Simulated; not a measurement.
# MgPd (Pm-3m): electronic heat capacity and spin susceptibility from the density of states

Theory: DFT PBEsol, scalar-relativistic, plane waves, PAW.

Settings: cutoff 420 eV, Γ-centred mesh 14×14×14 on the computed 2-atom cell, Gaussian smearing of 0.10 eV; no spin polarisation.

Relaxed cell: Pm-3m, a = 3.141 Å, b = 3.141 Å, c = 3.141 Å, α = 90.00°, β = 90.00°, γ = 90.00°, 2 atoms in the primitive cell. Whether it is the stable form of this composition wasn't checked.

The density of states at the Fermi level is 0.869 states/eV in the cell of 2 atoms (1 formula unit; both spins, tetrahedra on a 21×21×21 mesh).

Task: What Sommerfeld coefficient and Pauli susceptibility does this give?

Result: Per formula unit N(E_F) = 0.869 states/eV. γ = (π²/3) k_B² N(E_F) N_A = 2.357 mJ/(mol K²) per state/eV, so γ = 2.0 mJ/(mol K²), a mole of formula units. χ_P = μ_B² N(E_F) N_A = 3.23×10⁻⁵ emu/mol per state/eV gives 2.8×10⁻⁵ emu/mol. This is the bare band result: a measured γ of the same phase is as a rule larger by a factor 1 + λ from phonons and spin fluctuations, the spin part of χ is larger by the Stoner factor, and a measured χ also holds orbital and core terms. N(E_F) at one energy is sensitive to the mesh where the density of states has sharp peaks.

Cost: 1 run of about 0.29 core-minutes, on Arm Neoverse V1 (shared hosts).